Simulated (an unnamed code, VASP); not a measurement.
## One calculation of TiSi, two programs

Contents of INCAR:

```
SYSTEM = TiSi
ALGO     = Fast           ! electronic algorithm
EDIFF    = 1E-6           ! SCF threshold, eV
ENCUT    = 520            ! plane-wave cutoff, eV
GGA      = PS             ! functional
ISIF     = 2              ! what is computed and relaxed
ISMEAR   = 0              ! smearing method
LASPH    = .True.         ! aspherical terms in the spheres
LCHARG   = .False.        ! write CHGCAR
LREAL    = .False.        ! projectors in reciprocal space
LWAVE    = .False.        ! write WAVECAR
NBANDS   = 15             ! bands
NELM     = 100            ! most SCF steps
PREC     = Accurate       ! precision mode
SIGMA    = 0.1            ! smearing width, eV
```

File KPOINTS:

```
k-points
0
Gamma
  6 6 6
  0 0 0
```

The input POSCAR:

```
TiSi
1.0
    3.7989490000      0.0000000000      0.0000000000
    0.0000000000      1.8066970000      2.1394810000
    0.0000000000     -1.8066970000      2.1394810000
Ti Si
1 1
Direct
    0.0000000000      0.0448360000      0.0448360000
    0.5000000000      0.5566640000      0.5566640000
```

Input for the unnamed code:

```yaml
crystal:
  lattice:
    - [3.798949, 0.0, 0.0]
    - [0.0, 1.806697, 2.139481]
    - [0.0, -1.806697, 2.139481]
  atoms:
    - { symbol: Ti, position: [0.0, 0.044836, 0.044836] }
    - { symbol: Si, position: [0.5, 0.556664, 0.556664] }
basis:
  ecutwfc: 420
kpoints:
  mp_grid: { grid: [6, 6, 6] }
hamiltonian:
  xc: pbesol
scf:
  occupations: { method: gaussian, width: 0.1 }
output:
  forces: true
  stress: true
  eigenvalues: true
```

The cell comes from a database or a generator and needn't be the stable form of this composition.

Alike in both runs: task single point; functional PBEsol; k mesh 6 × 6 × 6; occupations gaussian, width 0.1 eV; no spin polarisation.

|  | VASP | unnamed code |
| --- | --- | --- |
| version | VASP 6.6.1 | unnamed code |
| potentials or method | VASP PAW PBE potentials, release 64 (Ti_sv, Si) | scalar-relativistic, plane waves, PAW |
| plane-wave cutoff (eV) | 520 | 420 |
| valence electrons in the cell | 16 | 16 |

The unnamed code gave:

```
gap on the k mesh at the Fermi level (eV)       : none
pressure (GPa)                                  : -4.3
largest component of the traceless stress (GPa) : 0.18
rms of the force components (eV/Å)              : 0.024
```

Q: What did VASP give for the same quantities?

A: gap on the k mesh at the Fermi level (eV): none; pressure (GPa): -4.3; largest component of the traceless stress (GPa): 0.16; rms of the force components (eV/Å): 0.025.

Atom by atom the forces differ by 0.000 eV/Å (rms over components). A gap of «none» marks a metal or a gap that the smearing closes.

Caveats: the k mesh is coarse (spacing up to 0.38 Å⁻¹), so the values aren't converged; the PAW data sets were made with another functional, which shifts forces and pressure a little (VASP).

How long it took:

|  | unnamed code | VASP |
| --- | --- | --- |
| wall time | 0.93 s | not given |
| run on | 2 threads | 1 core |
| processor | Arm Neoverse V2 | Intel Xeon 6975P-C (Granite Rapids) |
| launch command | `dft run input.yaml --threads 2 --pin off --max-ram 5120MiB --backend cpu --events-out ev --progress --plain --runs-dir out` | `mpirun -np 1 vasp_std > vasp.out` |

Each time is that of a single run on a shared host, so it is rough. A run may also have computed things that aren't shown. The unnamed code was a development build. These times show the scale of the cost.
